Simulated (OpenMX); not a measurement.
Something may be wrong with this OpenMX 3.8.5 calculation of LiBr.

The input LiBr.dat:

```
System.CurrrentDirectory             ./
System.Name                          LiBr
DATA.PATH                            ./DFT_DATA13
level.of.stdout                      1
level.of.fileout                     0
Species.Number                       2
<Definition.of.Atomic.Species
  Br  Br7.0-s3p2d2           Br_CA13
  Li  Li8.0-s3p2             Li_CA13
Definition.of.Atomic.Species>

Atoms.Number                         2
Atoms.SpeciesAndCoordinates.Unit     FRAC
<Atoms.SpeciesAndCoordinates
    1  Br    0.4896870000    0.4846420000    0.5159620000   3.500  3.500
    2  Li    0.0165440000   -0.0057100000   -0.0239560000   1.500  1.500
Atoms.SpeciesAndCoordinates>

Atoms.UnitVectors.Unit               Ang
<Atoms.UnitVectors
     0.0000000000    2.7506500000    2.7506500000
     2.7506500000    0.0000000000    2.7506500000
     2.7506500000    2.7506500000    0.0000000000
Atoms.UnitVectors>

scf.XcType                           LDA
scf.SpinPolarization                 off
scf.ElectronicTemperature            580.226
scf.energycutoff                     300.0
scf.maxIter                          100
scf.EigenvalueSolver                 band
scf.Kgrid                            5 5 5
scf.Mixing.Type                      rmm-diisk
scf.Init.Mixing.Weight               0.05
scf.Min.Mixing.Weight                0.001
scf.Max.Mixing.Weight                0.3
scf.Mixing.History                   25
scf.Mixing.StartPulay                8
scf.criterion                        1.0e-8
MD.Type                              BFGS
MD.maxIter                           30
MD.Opt.criterion                     1.0e-3
MD.Opt.DIIS.History                  3
MD.Opt.StartDIIS                     10
MD.Opt.EveryDIIS                     200
scf.system.charge                    -4.0
```

Potentials or basis: OpenMX 2013 LDA set, Br7.0-s3p2d2, Li8.0-s3p2, grid cutoff 300 Ry.

Launch:

```console
$ openmx LiBr.dat -nt 1 > LiBr.std
```

LiBr.std:

```text
*******************************************************
 Welcome to OpenMX   Ver. 3.8.5
 Copyright (C), 2002-2014, T. Ozaki
 OpenMX comes with ABSOLUTELY NO WARRANTY.
 This is free software, and you are welcome to
 redistribute it under the constitution of the GNU-GPL.
*******************************************************

The fractional coordinate of b-axis for atom 2 was translated within the range (0 to 1).
The fractional coordinate of c-axis for atom 2 was translated within the range (0 to 1).
Automatic determination of Kerker_factor:   0.477632283278

<Input_std>  Your input file was normally read.
<Input_std>  The system includes 2 species and 2 atoms.

*******************************************************
                     PAO and VPS
*******************************************************

<SetPara_DFT>  PAOs of species Br were normally found.
<SetPara_DFT>  PAOs of species Li were normally found.
<SetPara_DFT>  VPSs of species Br were normally found.
[... 815 lines left out ...]
  UH1   =       0.009123785285
  Una   =     -10.194137750256
  Unl   =      -3.555870502044
  Uxc0  =      -3.288871741367
  Uxc1  =      -3.288871741367
  Ucore =     208.676558651584
  Uhub  =       0.000000000000
  Ucs   =       0.000000000000
  Uzs   =       0.000000000000
  Uzo   =       0.000000000000
  Uef   =       0.000000000000
  UvdW  =       0.000000000000
  Utot  =     -21.785252199660

*******************************************************
             MD or geometry opt. at MD =12
*******************************************************

<BFGS>  |Maximum force| (Hartree/Bohr) = 0.005872059099
<BFGS>  Criterion       (Hartree/Bohr) = 0.001000000000

     atom=   1, XYZ(ang) Fxyz(a.u.)=   2.7279    2.7851    2.7325    -0.0051   -0.0027    0.0059
     atom=   2, XYZ(ang) Fxyz(a.u.)=   5.4432    2.7115    2.7286     0.0051    0.0027   -0.0059

*******************************************************
        Analysis of neighbors and setting of grids
*******************************************************

*******************************************************
  Allocation of atoms to proccesors at MD_iter=   13
*******************************************************
```

Task: How did it end, and where is the flaw?

Result: The run was cut off at its time limit. The input holds a flaw that was put in on purpose: cell charge far too large (scf.system.charge = -4).

Run time: the LDA relaxation behind this (2 atoms in its input) was stopped at its time limit after 5 min of wall time on one thread of AMD EPYC 7B13 (Zen 3). The host was shared with other jobs, which can slow a run.
